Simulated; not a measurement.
## Te₂Au: do energies and stresses tell the same story?

These are results of an electronic-structure code, DFT PBEsol, scalar-relativistic, plane waves, PAW, not measurements.

Settings: cutoff 420 eV, Γ-centred mesh 12×12×8 on the computed 3-atom cell, Gaussian smearing of 0.10 eV; no spin polarisation.

Relaxed cell: P-3m1, a = 4.156 Å, b = 4.156 Å, c = 5.083 Å, α = 90.00°, β = 90.00°, γ = 120.00°, 3 atoms in the primitive cell. Whether it is the stable form of this composition wasn't checked.

Energies at zero smearing and pressures from the stress tensor, at volumes with shape and atoms relaxed:
| V (Å³/atom) | E − E(first) (meV/atom) | P (GPa) |
| --- | --- | --- |
| 22.302 | 0.00 | 14.25 |
| 23.062 | -56.43 | 9.66 |
| 23.822 | -92.84 | 5.82 |
| 24.583 | -112.58 | 2.64 |
| 25.343 | -118.48 | -0.01 |
| 26.103 | -112.96 | -2.18 |
| 26.864 | -98.11 | -3.95 |
| 27.877 | -66.87 | -5.77 |

Q: Check P = −dE/dV between neighbouring volumes, and get the bulk modulus from the pressures alone.

A: With 1 eV/Å³ = 160.2 GPa:
```json
{"middle V (Å³/atom)": "22.682", "−ΔE/ΔV (GPa)": "11.892", "mean P (GPa)": "11.951"}
{"middle V (Å³/atom)": "23.442", "−ΔE/ΔV (GPa)": "7.673", "mean P (GPa)": "7.740"}
{"middle V (Å³/atom)": "24.203", "−ΔE/ΔV (GPa)": "4.159", "mean P (GPa)": "4.230"}
{"middle V (Å³/atom)": "24.963", "−ΔE/ΔV (GPa)": "1.243", "mean P (GPa)": "1.316"}
{"middle V (Å³/atom)": "25.723", "−ΔE/ΔV (GPa)": "-1.163", "mean P (GPa)": "-1.092"}
{"middle V (Å³/atom)": "26.483", "−ΔE/ΔV (GPa)": "-3.129", "mean P (GPa)": "-3.065"}
{"middle V (Å³/atom)": "27.370", "−ΔE/ΔV (GPa)": "-4.937", "mean P (GPa)": "-4.860"}
```

The two differ by 0.08 GPa at most. The mean of two end pressures misses the average over a step by about ΔV² P″/12, up to 0.07 GPa here; with that taken off 0.03 GPa remains. The stress is the derivative of the free energy, not of the energy at zero smearing, and with free energies 0.00 GPa remains. Around V = 25.343 Å³/atom, the two neighbours give B = −V ΔP/ΔV = 25.343 × 4.82 / 1.521 = 80.3 GPa, against B0 = 79.5 GPa from the Birch–Murnaghan fit of the energies.

Spin–orbit coupling is left out, which can shift energies with elements as heavy as these.

Wall time of the runs with 3 atoms in the input, where recorded: PBEsol fixed-volume relaxation (4 runs), 90 s to 2.3 min each on one thread of Intel Xeon 6975P-C (Granite Rapids); PBEsol single point, 98 s on one thread of Intel Xeon 6975P-C (Granite Rapids); PBEsol cell relaxation, 8.2 min on one thread of Intel Xeon Platinum 8259CL (Skylake/Cascade Lake). Launch command of the longest: `dft run input.yaml --threads 1 --pin off --max-ram 4096MiB --backend cpu --events-out ev --progress --plain --runs-dir out`. The times give a sense of scale, and aren't a controlled comparison. The hosts were shared, so the times are rough. The program was a development build.
